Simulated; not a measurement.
# ZrOs: comparing deformations

Theory: DFT r2SCAN, scalar-relativistic, plane waves, PAW. The runs took a 500 eV cutoff, a Γ-centred 18×18×18 mesh and Gaussian smearing (0.15 eV). Spin–orbit coupling is left out, which can shift energies with elements as heavy as these. No spin polarisation. Energies are free energies at this smearing, counted from the undisturbed cell; pressure is positive in compression.

Reference structure (relaxed at this level; it needn't be the usual structure):

```
CELL_PARAMETERS angstrom
3.27293 0.00000 0.00000
0.00000 3.27293 0.00000
0.00000 0.00000 3.27293
ATOMIC_POSITIONS crystal
Zr 0.50000 0.50000 0.50000
Os 0.00000 0.00000 0.00000
```

The cell is strained by ε times a Voigt pattern (xx, yy, zz, yz, xz, xy; engineering shear) with fractional coordinates fixed. τ = (1/V0) dE/dε comes from the stress tensor. Of each scan, only the three points used here are listed.

| pattern | ε | τ (GPa) |
| --- | --- | --- |
| (1, 0, 0, 0, 0, 0) | -0.0100 | -4.06 |
| (1, 0, 0, 0, 0, 0) | 0.0000 | -0.01 |
| (1, 0, 0, 0, 0, 0) | 0.0100 | 3.82 |
| (0, 0, 0, 0, 1, 0) | -0.0300 | -2.89 |
| (0, 0, 0, 0, 1, 0) | 0.0000 | 0.00 |
| (0, 0, 0, 0, 1, 0) | 0.0150 | 1.44 |

Task: Which constants do the scans give, and which deformation costs least for the same size of strain tensor?

Result: The slope dτ/dε at zero (parabola through three points) is pᵀCp: (1, 0, 0, 0, 0, 0) gives C11 = 394 GPa; (0, 0, 0, 0, 1, 0) gives C44 = 96 GPa. The size of the strain tensor, ε:ε, is ε² times 1.0, 0.5. Per unit of it the stiffnesses are 394, 192 GPa, so (0, 0, 0, 0, 1, 0) is the softest of these: at ε:ε = (1 %)² the quadratic term costs 1.05 meV/atom against 2.16 for the stiffest. These are clamped-ion values.

In a metal these slopes depend on the k mesh and the smearing.

Cost: 13 runs of about 9.2 core-minutes in all, on Arm Neoverse V2 (shared hosts).